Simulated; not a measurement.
## ZrTiN2: the effect of functional

ZrTiN2:

```xyz
4
Lattice="1.5739 0.9087 5.1182 -1.5739 0.9087 5.1182 0.0000 -1.8174 5.1182" Properties=species:S:1:pos:R:3 pbc="T T T"
Zr    0.0000    0.0000    7.6772
Ti    0.0000    0.0000    0.0000
N     0.0000    0.0000    3.9357
N     0.0000    0.0000   11.4187
```

The cell comes from a database or a generator and needn't be the stable form of this composition.

Alike in all runs:

| Property | Result |
| --- | --- |
| Program | unnamed code |
| Task | band structure |
| Potentials or basis | all-electron LAPW, scalar-relativistic |
| Basis error allowed | 0.002 eV/atom |
| k mesh | 10 × 10 × 10 |
| Occupations | fermi-dirac, width 0.05 eV |
| Spin | no spin polarisation |

| functional | cutoff | pressure (GPa) | largest force (eV/Å) |
| --- | --- | --- | --- |
| PBEsol | 302 eV (chosen from the basis error) | -10.3 | 0.20 |
| LDA | 300 eV (chosen from the basis error) | ? | ? |
| r2SCAN | 302 eV (chosen from the basis error) | -5.0 | 0.22 |

Q: What does the run with functional LDA give?

A: Pressure -15.8 GPa; largest force 0.22 eV/Å.

Wall times with 4 atoms in the input: LDA band structure, 44 s; r2SCAN band structure, 48 s; PBEsol band structure, 54 s. They ran on 2 threads of AMD EPYC 7R43 (Zen 3). This isn't a like-for-like benchmark. The hosts were shared with other jobs. The program was a development build.
